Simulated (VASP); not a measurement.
# BN in VASP: how settings move the PBE single point

The PBE single point of the known phase of BN with 4 atoms a cell, under -4.6 % biaxial strain in x and y, free along z is repeated with altered inputs. Which of them can be trusted?

The COD entry's cell or inner coordinates are ideal or old and differ from later refinements, so a difference from it is no clean test against experiment.

The runs shown are made with VASP 6.6.1. PAW datasets, plane waves. The values are computed, spin-unpolarised, and not measurements.

### Step 1. The structure to begin with

The cell comes from an earlier relaxation with r2SCAN+rVV10 in another program, then strained, with the atoms relaxed again.

It is hexagonal, P6_3/mmc (No. 194); a = 2.387 Å, c = 6.524 Å in the conventional setting, 8.05 Å³ an atom. Near B stand 3 N at 1.38 Å; near N stand 3 B at 1.38 Å.

The structure in full:

```cif
data_structure
_symmetry_space_group_name_H-M 'P 1'
_symmetry_Int_Tables_number 1
_cell_length_a 2.3866
_cell_length_b 2.3866
_cell_length_c 6.5243
_cell_angle_alpha 90.000
_cell_angle_beta 90.000
_cell_angle_gamma 120.000
_cell_volume 32.18
loop_
_atom_site_label
_atom_site_type_symbol
_atom_site_fract_x
_atom_site_fract_y
_atom_site_fract_z
_atom_site_occupancy
B1 B 0.33333 0.66667 0.25000 1
B2 B 0.66667 0.33333 0.75000 1
N1 N 0.33333 0.66667 0.75000 1
N2 N 0.66667 0.33333 0.25000 1
```

### Step 2. Baseline

File INCAR:

```
ENCUT = 520.000000
SIGMA = 0.020000
EDIFF = 1.00e-07
GGA = PE
PREC = Accurate
IBRION = -1
ISIF = 2
ISMEAR = -1
NBANDS = 16
NELM = 120
NSW = 0
LASPH = .TRUE.
LCHARG = .FALSE.
LWAVE = .FALSE.
LREAL = .FALSE.
```

File KPOINTS:

```
KPOINTS created by Atomic Simulation Environment
0
Gamma
12 12 4
0 0 0
```

File POSCAR:

```
B  N
 1.0000000000000000
     2.3865560374826060   -0.0000000000288675    0.0000000000000000
    -1.1932780187163030    2.0668181560294974    0.0000000000000000
     0.0000000000000000    0.0000000000000000    6.5242672896000000
 B   N
   2   2
Cartesian
  0.0000000000166666  1.3778787706767093  1.6310668224000000
  1.1932780187496361  0.6889393853239210  4.8932004671999998
  0.0000000000166666  1.3778787706767093  4.8932004671999998
  1.1932780187496361  0.6889393853239210  1.6310668224000000
```

A file KPOINTS_OPT adds named points for the levels; it doesn't enter the self-consistent loop.

Potentials: the recommended PBE PAW datasets, 16 valence electrons.

Command:

```bash
mpirun -np 1 vasp_std
```

### Step 3. Try 1

INCAR, as its differences from that of step 2:

```diff
@@ -1,2 +1 @@
-ENCUT = 520.000000
 SIGMA = 0.020000
@@ -14,2 +13,3 @@
 LWAVE = .FALSE.
-LREAL = .FALSE.
+LREAL = .TRUE.
+ENCUT = 450
```

File KPOINTS:

```
KPOINTS created by Atomic Simulation Environment
0
Gamma
15 15 5
0 0 0
```

POSCAR is that of step 2.

### Step 4. Try 2

INCAR, as its differences from that of step 2:

```diff
@@ -9,3 +9,2 @@
 NBANDS = 16
-NELM = 120
 NSW = 0
@@ -15 +14,3 @@
 LREAL = .FALSE.
+ISYM = 1
+NELM = 66
```

KPOINTS is that of step 2.

POSCAR is that of step 2.

### Step 5. Try 3

INCAR, as its differences from that of step 2:

```diff
@@ -9,3 +9,2 @@
 NBANDS = 16
-NELM = 120
 NSW = 0
@@ -15 +14,2 @@
 LREAL = .FALSE.
+NELM = 94
```

File KPOINTS:

```
KPOINTS created by Atomic Simulation Environment
0
Monkhorst-Pack
12 12 4
0 0 0
```

POSCAR is that of step 2.

### Step 6. Try 4

File INCAR:

```
ENCUT = 520.000000
EDIFF = 1.00e-07
GGA = PE
PREC = Accurate
IBRION = -1
ISIF = 2
NBANDS = 16
NSW = 0
LASPH = .TRUE.
LCHARG = .FALSE.
LWAVE = .FALSE.
LREAL = .FALSE.
NELM = 86
ISMEAR = 2
SIGMA = 0.4
```

KPOINTS is that of step 2.

POSCAR is that of step 2.

What does the calculation give? Wanted: for each run, changed; ending; energy change; pressure; electronic steps; usable.

The runs gave:

| run | changed | ending | energy change (meV/atom) | pressure (GPa) | gap on the mesh (eV; negative: overlap) | electronic steps | time | usable |
| --- | --- | --- | --- | --- | --- | --- | --- | --- |
| ref. | – | converged | 0 | 47.6 | 4.47 | 14 | 27 s | yes |
| 1 | LREAL = .TRUE., ENCUT = 450, mesh 15×15×5 | converged | -10.4 | 52.0 | 4.52 | 14 | 49 s | no |
| 2 | ISYM = 1, NELM = 66 | converged | 0.0 | 47.6 | 4.47 | 14 | 24 s | yes |
| 3 | NELM = 94, shifted mesh | converged | 0.0 | 47.6 | 4.55 | 14 | 37 s | yes |
| 4 | ISMEAR = 2, SIGMA = 0.4 | converged | 0.3 | 47.6 | 4.47 | 14 | 25 s | no |

Of 4 altered inputs, 2 ended normally on a faulty or unsound input, 2 gave usable results.

**Sources of the measured values.**

Q: Is the gap direct or indirect, and at what energy does it appear?

A: In bulk crystals it is indirect. Photoluminescence at 8 K from crystals grown at high pressure and temperature shows phonon-assisted lines at 5.76, 5.79, 5.86 and 5.89 eV, which the authors take as proof of an indirect gap [3]. Reflectance of a bulk crystal at 10 K has a maximum at 6.1 eV, assigned to direct excitons [6]. A film laid down on sapphire by pulsed laser deposition absorbs most strongly near 214 nm at room temperature, and a Tauc plot was read as a direct gap of about 5.95 eV [8]. That reading is doubtful as a band gap, since the Tauc construction assumes band-to-band absorption without excitonic effects and the edge here is strongly excitonic. An exciton lies below the quasiparticle gap of its own kind, direct or indirect, by its binding energy, some tenths of an eV, and the phonon-assisted lines lie lower still by the energy of the emitted phonon.

Q: How wide are the valence bands?

A: Angle-resolved photoemission at 25 K, on a bulk-like flake exfoliated onto Nb-doped TiO₂, gives 6.8 eV for the π band and 19.4 eV for the π and σ bands together [5].

Q: What are the zone-centre phonon frequencies?

A: The high-frequency in-plane E₂g Raman mode lies at 1366.6 ± 0.2 cm⁻¹ as a mean over six bulk crystals [1], and at 1365.46 ± 0.04 cm⁻¹ in a floating-zone crystal of natural isotopic composition at 295 K [2]. The difference of 1.1 cm⁻¹ exceeds both stated errors and may come from spectrometer calibration. The interlayer shear mode of the same floating-zone crystal is at 51.78 ± 0.09 cm⁻¹ [2]. The infrared-active in-plane E₁u TO mode, fitted to room-temperature reflectance of three epitaxial films on sapphire between 8 and 60 nm thick, falls between 1367.15 and 1368.66 cm⁻¹ [7]; strain may contribute to this spread.

Q: How strongly do the layers bind?

A: Force microscopy on small mesas in ambient air at room temperature gives a cohesion energy of 0.326 ± 0.026 J/m² when the layers are pulled apart and 0.372 ± 0.015 J/m² when they are sheared [4]. The authors suggest that a little friction raises the shear result [4]. The first value is therefore the better one to set beside a calculated interlayer binding energy.

Q: What does pressure do?

A: Earlier work quoted in [3] found that the absorption edge moves down by 36 ± 1 meV/GPa up to 2.3 GPa. Other earlier measurements, also quoted there, show the high- and low-frequency E₂g modes rising by about 4 and 5 cm⁻¹/GPa between 0 and 11 GPa, and place the change to wurtzite BN near 13 GPa [3]. That pressure probably marks a kinetic onset on compression, so it is not a test of the enthalpy crossing between the two phases.

Sources

[1] "Raman Signature and Phonon Dispersion of Atomically Thin Boron Nitride" (2020, arXiv:2008.01656)
[2] "Growth of hexagonal BN crystals by traveling-solvent floating zone" (2024, arXiv:2412.17195)
[3] "Spontaneous emission of color centers at 4eV in hexagonal boron nitride under hydrostatic pressure" (2019, arXiv:1905.07985)
[4] "Direct measurements of interfacial adhesion in 2D materials and van der Waals heterostructures in ambient air" (2020, doi:10.1038/s41467-020-19411-7)
[5] "Electronic Structure of Exfoliated and Epitaxial Hexagonal Boron Nitride" (2018, arXiv:1807.11252)
[6] "Direct band-gap crossover in epitaxial monolayer boron nitride" (2019, doi:10.1038/s41467-019-10610-5)
[7] "Temperature induced giant shift of phonon energy in epitaxial boron nitride layers" (2022, arXiv:2204.12905)
[8] "Unidirectional domain growth of hexagonal boron nitride thin films" (2022, arXiv:2208.09469)

Timing: 5 timed runs behind this (inputs of 4 atoms) took 24 to 49 s of wall time each (median 27 s), on one MPI rank of Intel Xeon Platinum 8488C. Of these: PBE single point, 27 s. The hosts were shared, so the times are rough.
